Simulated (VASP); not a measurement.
# LiC (Immm) in VASP: further runs

The runs below take LiC through single point, relaxation of cell and atoms, with PBE.

Everything below comes from runs of VASP 6.6.1. Logs are shortened: lines on timing, memory, paths and dates and some standing lists are left out, and cuts for length are marked.

## (1) Starting point

The structure is orthorhombic, space group Immm (No. 71). The conventional cell has a = 3.629 Å, b = 4.830 Å, c = 5.370 Å, α = 90.00°, β = 90.00°, γ = 90.00°. Around Li (site symmetry mm2) lie 6 C at 2.20 to 2.38 Å. Around C (site symmetry m2m) lie 1 C at 1.26 Å.

## (2) Single point, PBE

INCAR reads:

```
  ALGO = Fast
  EDIFF = 1E-7
  ENCUT = 520
  GGA = PE
  ISIF = 2
  ISMEAR = 0
  LASPH = True
  LCHARG = False
  LREAL = False
  LWAVE = False
  NBANDS = 15
  NELM = 100
  PREC = Accurate
  SIGMA = 0.02
```

KPOINTS reads:

```
k-points
0
Gamma
  8 8 8
```

POSCAR reads:

```
LiC
1.0
   -1.8143113565      2.4151914532      2.6848474933
    1.8143113565     -2.4151914532      2.6848474933
    1.8143113565      2.4151914532     -2.6848474933
Li C
2 2
Direct
    0.7380414731      0.2380414731      0.5000000000
    0.2619585269      0.7619585269      0.5000000000
    0.1301989200      0.0000000000      0.1301989200
    0.8698010800      0.0000000000      0.8698010800
```

Potentials or basis: VASP PAW PBE potentials, release 64 (Li_sv, C).

Command:

```console
cat potpaw_PBE.64/Li_sv/POTCAR potpaw_PBE.64/C/POTCAR > POTCAR
mpirun -np 1 vasp_std > vasp.out
```

OUTCAR:

```text
EDIFF = 1E-7
   ENCUT = 520
   GGA = PE
   ISIF = 2
   ISMEAR = 0
   LASPH = True
   LREAL = False
   NELM = 100
   PREC = Accurate

 ion  position               nearest neighbor table
   1  0.738  0.238  0.500-   4 2.20   3 2.20   2 2.56
   2  0.262  0.762  0.500-   3 2.20   4 2.20   1 2.56
   3  0.130  0.000  0.130-   4 1.26   2 2.20   1 2.20
   4  0.870  0.000  0.870-   3 1.26   1 2.20   2 2.20

  LATTYP: Found a body centered orthorhombic cell.
 ALAT       =     3.6286227130
 B/A-ratio  =     1.3311890732
 C/A-ratio  =     1.4798162860

  Lattice vectors:

 A1 = (  -1.8143113565,   2.4151914532,   2.6848474933)
 A2 = (   1.8143113565,  -2.4151914532,   2.6848474933)
 A3 = (   1.8143113565,   2.4151914532,  -2.6848474933)

Analysis of symmetry for initial positions (statically):
=====================================================================
 Subroutine PRICEL returns:
 Original cell was already a primitive cell.

 Routine SETGRP: Setting up the symmetry group for a
 body centered orthorhombic supercell.

 Subroutine GETGRP returns: Found  8 space group operations
 (whereof  8 operations were pure point group operations)
 out of a pool of  8 trial point group operations.

The static configuration has the point symmetry D_2h.

Analysis of symmetry for dynamics (positions and initial velocities):
=====================================================================
 Subroutine PRICEL returns:
 Original cell was already a primitive cell.

 Routine SETGRP: Setting up the symmetry group for a
 body centered orthorhombic supercell.

 Subroutine GETGRP returns: Found  8 space group operations
 (whereof  8 operations were pure point group operations)
 out of a pool of  8 trial point group operations.

The dynamic configuration has the point symmetry D_2h.

 Subroutine INISYM returns: Found  8 space group operations
 (whereof  8 operations are pure point group operations),
 and found     1 'primitive' translations

----------------------------------------------------------------------------------------

                                     Primitive cell

  volume of cell :      47.0590

  direct lattice vectors                    reciprocal lattice vectors
    -1.814311356  2.415191453  2.684847493     0.000000000  0.207022925  0.186230317
     1.814311356 -2.415191453  2.684847493     0.275586656  0.000000000  0.186230317
     1.814311356  2.415191453 -2.684847493     0.275586656  0.207022925  0.000000000

  length of vectors
     4.041445474  4.041445474  4.041445474     0.278460451  0.332610487  0.344683183

  position of ions in fractional coordinates (direct lattice)
     0.738041473  0.238041473  0.500000000
     0.261958527  0.761958527  0.500000000
     0.130198920  0.000000000  0.130198920
     0.869801080  0.000000000  0.869801080

  ion indices of the primitive-cell ions
   primitive index   ion index
                 1           1
                 2           2
                 3           3
                 4           4

----------------------------------------------------------------------------------------

 KPOINTS: k-points

Automatic generation of k-mesh.
 Grid dimensions read from file:
 generate k-points for:    8    8    8

 Generating k-lattice:

  Cartesian coordinates                     Fractional coordinates (reciprocal lattice)
     0.000000000  0.025877866  0.023278790     0.125000000 -0.000000000  0.000000000
     0.034448332  0.000000000  0.023278790     0.000000000  0.125000000  0.000000000
     0.034448332  0.025877866  0.000000000     0.000000000 -0.000000000  0.125000000

  Length of vectors
     0.034807556  0.041576311  0.043085398

  Shift w.r.t. Gamma in fractional coordinates (k-lattice)
     0.000000000  0.000000000  0.000000000

 Subroutine IBZKPT returns following result:
 ===========================================

 Found     95 irreducible k-points:

 Following reciprocal coordinates:
            Coordinates               Weight
  0.000000  0.000000  0.000000      1.000000
  0.125000  0.000000 -0.000000      4.000000
  0.250000  0.000000 -0.000000      4.000000
  0.375000  0.000000 -0.000000      4.000000
  0.500000  0.000000 -0.000000      2.000000
 -0.000000  0.125000  0.000000      4.000000
[... 16 lines left out ...]
  0.125000  0.375000  0.000000      8.000000
  0.250000  0.375000  0.000000      8.000000
 [... further k-points ...]
   k-points           NKPTS =     95   k-points in BZ     NKDIM =     95   number of bands    NBANDS=     15
   number of dos      NEDOS =    301   number of ions     NIONS =      4
   total plane-waves  NPLWV =  27000
   dimension x,y,z NGX =    30 NGY =   30 NGZ =   30
   dimension x,y,z NGXF=    60 NGYF=   60 NGZF=   60
   ions per type =               2   2
   NGX,Y,Z   is equivalent  to a cutoff of  12.34, 12.34, 12.34 a.u.
   NGXF,Y,Z  is equivalent  to a cutoff of  24.68, 24.68, 24.68 a.u.
 SYSTEM =  unknown system
   PREC   = accura    normal or accurate (medium, high low for compatibility)
   ISTART =      0    job   : 0-new  1-cont  2-samecut
   ICHARG =      2    charge: 1-file 2-atom 10-const
   ISPIN  =      1    spin polarized calculation?
   LNONCOLLINEAR =      F non collinear calculations
   LSORBIT =      F    spin-orbit coupling
   LASPH  =      T    aspherical Exc in radial PAW
   ENCUT  =  520.0 eV  38.22 Ry    6.18 a.u.   7.51  7.51  7.51*2*pi/ulx,y,z
   NELM   =    100;   NELMIN=  2; NELMDL= -5     # of ELM steps
   EDIFF  = 0.1E-06   stopping-criterion for ELM
   LREAL  =      F    real-space projection
   EDIFFG = 0.1E-05   stopping-criterion for IOM
   NSW    =      0    number of steps for IOM
   IBRION =     -1    ionic relax: 0-MD 1-quasi-New 2-CG
   NFREE  =      0    steps in history (QN), initial steepest desc. (CG)
   ISIF   =      2    stress and relaxation
   ISYM   =      2    0-nonsym 1-usesym 2-fastsym
   POTIM  = 0.5000    time-step for ionic-motion
   TEBEG  =    0.0;   TEEND  =   0.0 temperature during run
   PSTRESS=    0.0 pullay stress
   NELECT =      14.0000    total number of electrons
   NUPDOWN=      -1.0000    fix difference up-down
   EMIN   =  10.00;   EMAX   =-10.00  energy-range for DOS
   EFERMI =   0.00;   METHOD = LEGACY
   ISMEAR =     0;   SIGMA  =   0.02  broadening in eV -4-tet -1-fermi 0-gaus
   EFERMI_NEDOS =   21; number of points for ismear=-14 and -15
   IALGO  =     68    algorithm
   IMIX   =      4    mixing-type and parameters
     AMIX     =   0.40;   BMIX     =  1.00
     AMIX_MAG =   1.60;   BMIX_MAG =  1.00
  volume/ion in A,a.u.               =      11.76        79.39
  Fermi-wavevector in a.u.,A,eV,Ry     =   1.092873  2.065231 16.250420  1.194372
  Thomas-Fermi vector in A             =   2.229148
   LORBIT       =      0    0 simple, 1 ext, 2 COOP (PROOUT), +10 PAW based schemes
   GGA     = PE    functional components
   LHFCALC =     F    Hartree Fock is set to
   AEXX    =    0.0000 exact exchange contribution
   IVDW    =     0    specifies the selected vdW correction
   LEPSILON=     F    determine dielectric tensor
   LRPA    =     F    only Hartree local field effects (RPA)
 non-spin polarized calculation
 RMM-DIIS sequential band-by-band and
 Gauss-broadening in eV      SIGMA  =   0.02
  energy-cutoff  :      520.00
  volume of cell :       47.06
 maximum number of plane-waves:      1280
   NGX = 15   NGY = 15   NGZ = 15

 number of electron      13.9999999 magnetization

 Free energy of the ion-electron system (eV)
  ---------------------------------------------------
  ext. energy  EPLUGINS =         0.00000000
  ---------------------------------------------------
  free energy    TOTEN  =       -22.26647581 eV

  energy without entropy =      -22.26647581  energy(sigma->0) =      -22.26647581

 E-fermi :   0.0919     XC(G=0):  -8.6674

 val. band max:       -0.1271417311   @ k =   0.2500   0.2500   0.2500
 cond. band min:       3.1808480971   @ k =   0.0000   0.0000   0.0000
 fundamental gap:      3.3079898282
 Fermi energy:         0.0918802777

 k-point     1 :       0.0000    0.0000    0.0000
  band No.  band energies     occupation
      1     -43.3867      2.00000
      2     -43.3422      2.00000
      3     -12.3158      2.00000
      4      -2.3583      2.00000
      5      -1.9653      2.00000
      6      -0.4987      2.00000
      7      -0.3940      2.00000
      8       3.1808      0.00000
      9       6.3255      0.00000
     10       7.5850      0.00000
     11       9.6964      0.00000
     12      10.1688      0.00000
     13      12.3362      0.00000
     14      12.6390      0.00000
     15      14.1273      0.00000

 k-point     2 :       0.1250    0.0000   -0.0000
  band No.  band energies     occupation
      1     -43.3851      2.00000
      2     -43.3437      2.00000
      3     -12.2913      2.00000
      4      -2.8829      2.00000
      5      -1.5578      2.00000
      6      -0.5841      2.00000
      7      -0.4512      2.00000
      8       3.5379      0.00000
      9       6.3000      0.00000
     10       7.7073      0.00000
     11       9.4323      0.00000
     12      10.2654      0.00000
     13      12.2642      0.00000
     14      13.1035      0.00000
     15      13.4590      0.00000
[... 365 lines left out ...]
      3     -12.0168      2.00000
      4      -3.1155      2.00000
      5      -2.6451      2.00000
      6      -1.1259      2.00000
      7      -0.7260      2.00000
      8       3.7211      0.00000
      9       6.7345      0.00000
     10       8.5088      0.00000
     11       9.1890      0.00000
     12      11.6737      0.00000
     13      12.5449      0.00000
     14      13.2152      0.00000
     15      15.4552      0.00000

 k-point    24 :       0.2500    0.3750    0.0000
  band No.  band energies     occupation
      1     -43.3696      2.00000
      2     -43.3564      2.00000
      3     -11.9960      2.00000
      4      -3.4041      2.00000
      5      -2.5100      2.00000
      6      -1.3292      2.00000
      7      -0.5058      2.00000
      8       3.9755      0.00000
      9       6.3312      0.00000
     10       8.6109      0.00000
     11      10.3588      0.00000
     12      11.4328      0.00000
     13      12.3545      0.00000
     14      12.3948      0.00000
     15      15.2212      0.00000

 [... further k-points ...]

------------------------ aborting loop because EDIFF is reached ----------------------------------------

  FORCE on cell =-STRESS in cart. coord.  units (eV):
  Direction    XX          YY          ZZ          XY          YZ          ZX
  --------------------------------------------------------------------------------------
  -------------------------------------------------------------------------------------
  Total       -0.0180910      0.1193488     -0.0194363      0.0000000      0.0000000      0.0000000
  in kB       -0.6159291      4.0633627     -0.6617317      0.0000000      0.0000000      0.0000000
  external PRESSURE =       0.9285673 kB  Pullay stress =       0.0000000 kB

 VOLUME and BASIS-vectors are now :
 -----------------------------------------------------------------------------
  energy-cutoff  :      520.00
  volume of cell :       47.06
      direct lattice vectors                 reciprocal lattice vectors
    -1.814311356  2.415191453  2.684847493     0.000000000  0.207022925  0.186230317
     1.814311356 -2.415191453  2.684847493     0.275586656  0.000000000  0.186230317
     1.814311356  2.415191453 -2.684847493     0.275586656  0.207022925  0.000000000

 POSITION                                       TOTAL-FORCE (eV/Angst)
 -----------------------------------------------------------------------------------
      0.00000      2.41519      1.27821         0.000000      0.000000      0.001037
      1.81431      0.00000      1.40664         0.000000     -0.000000     -0.001037
      0.00000      0.62891      0.00000         0.000000      0.116208     -0.000000
      0.00000      4.20147      0.00000        -0.000000     -0.116208     -0.000000
 -----------------------------------------------------------------------------------
    total drift:                               -0.000000     -0.000000      0.000000

  FREE ENERGIE OF THE ION-ELECTRON SYSTEM (eV)
  ---------------------------------------------------
  free  energy   TOTEN  =       -22.2664758055 eV

  energy  without entropy=      -22.2664758055  energy(sigma->0) =      -22.26647581
```

Wall time 53 s (1 thread of Intel Xeon 6975P-C (Granite Rapids), shared host); peak memory 0.18 GiB.

Results:

- Free energy: -22.2665 eV
- Largest force: 0.116 eV/Å
- Band gap on the k mesh: 3.31 eV, indirect (least direct gap 3.57 eV)

Forces in eV/Å, atoms in the order of the input:
```
Li   0.000  0.000  0.001
Li   0.000  0.000 -0.001
C    0.000  0.116  0.000
C    0.000 -0.116  0.000
```

Caveat: the cutoff is under 1.25 times the usual one of these potentials, so pressure, stress and relaxed cells hold a basis-set (Pulay) error; the standard files for N, O and F lose accuracy on very short bonds. A k mesh can miss the band edges.

## (3) Relaxation of cell and atoms, PBE

This run uses another cell than the first one, of 11.80 Å³/atom, 1.003 times its volume.

INCAR reads:

```
  PREC = Accurate
  ENCUT = 600
  EDIFF = 1E-6
  ISMEAR = 0
  SIGMA = 0.02
  LREAL = F
  LASPH = T
  NELM = 100
  ALGO = Normal
  ISIF = 3
  LWAVE = F
  LCHARG = F
  GGA = PE
  IBRION = 2
  NSW = 100
  EDIFFG = -0.005
```

KPOINTS reads:

```
Automatic mesh
0
Gamma
  8 8 8
```

POSCAR reads:

```
LiC
1.0
   -1.8156824287      2.4171293337      2.6876631132
    1.8156824287     -2.4171293337      2.6876631132
    1.8156824287      2.4171293337     -2.6876631132
Li C
2 2
Direct
    0.7377698690      0.2377698690      0.5000000000
    0.2622301310      0.7622301310      0.5000000000
    0.1300806017      0.0000000000      0.1300806017
    0.8699193983      0.0000000000      0.8699193983
```

Potentials or basis: VASP PAW PBE potentials, release 64 (Li_sv, C).

Command:

```console
cat potpaw_PBE.64/Li_sv/POTCAR potpaw_PBE.64/C/POTCAR > POTCAR
mpirun -np 1 vasp_std > vasp.out
```

Wall time 90 s (1 thread of Intel Xeon 6975P-C (Granite Rapids), shared host); peak memory 0.2 GiB.

Results (log left out):

```yaml
Free_energy: -22.2686 eV
Relaxed_volume: 11.71 Å³/atom
Relaxed_cell: a = 4.035 Å, b = 4.035 Å, c = 4.035 Å, α = 126.67°, β = 106.58°, γ = 96.74°
Space_group_after_relaxing_to_0.05_Å: Immm (No. 71)
Energy_gained_by_relaxing: 0.1 meV/atom
Ionic_steps: 14
Pressure_after_relaxing: 0.0 GPa
Largest_force_after_relaxing: 0.003 eV/Å
Band_gap_on_the_k_mesh: 3.29 eV, indirect (least direct gap 3.55 eV)
```

Forces on the atoms (eV/Å):
```
Li   0.000  0.000  0.003
Li   0.000  0.000 -0.003
C    0.000 -0.002  0.000
C    0.000  0.002  0.000
```

Step by step:
```csv
step,energy change (eV),largest force (eV/Å),pressure (GPa),volume (Å³)
1,0.0000,0.1302,-0.15,47.18
2,0.0048,0.8664,-1.37,47.11
3,-0.0001,0.0087,-0.32,47.17
4,-0.0003,0.0073,-0.18,47.03
5,-0.0004,0.0074,0.01,46.83
6,-0.0004,0.0084,0.03,46.84
7,-0.0004,0.0075,-0.09,46.93
8,-0.0004,0.0074,-0.03,46.86
9,-0.0004,0.0075,-0.01,46.85
10,-0.0005,0.0363,-0.06,46.83
11,-0.0005,0.0321,-0.03,46.84
12,-0.0005,0.0234,-0.02,46.84
13,-0.0005,0.0155,-0.03,46.84
14,-0.0005,0.0032,0.00,46.82
```

Final structure:
```yaml
crystal:
  lattice:
    - [-1.81077, 2.41181, 2.68039]
    - [1.81077, -2.41181, 2.68039]
    - [1.81077, 2.41181, -2.68039]
  atoms:
    - { symbol: Li, position: [0.73805, 0.23805, 0.50000] }
    - { symbol: Li, position: [0.26195, 0.76195, 0.50000] }
    - { symbol: C, position: [0.13051, 0.00000, 0.13051] }
    - { symbol: C, position: [0.86949, 0.00000, 0.86949] }
```

Levels at points of the mesh, in eV from the valence-band top:
```tsv
k point	band 4	band 5	band 6	band 7	band 8	band 9	band 10	band 11
(0.00, 0.00, 0.00)	-2.24	-1.85	-0.37	-0.26	3.29	6.45	7.74	9.86
(0.50, 0.00, 0.00)	-4.11	-0.94	-0.62	-0.46	5.47	6.12	8.58	8.70
(0.00, 0.50, 0.00)	-2.77	-2.74	-0.85	-0.84	3.51	7.31	8.33	8.89
(0.50, 0.50, 0.00)	-3.40	-1.96	-1.42	-0.20	3.48	5.48	10.25	10.49
(0.50, 0.50, 0.50)	-3.99	-2.10	-1.12	-0.86	7.21	7.66	7.69	9.48
```

Caveat: the cutoff is under 1.25 times the usual one of these potentials, so pressure, stress and relaxed cells hold a basis-set (Pulay) error; the standard files for N, O and F lose accuracy on very short bonds.
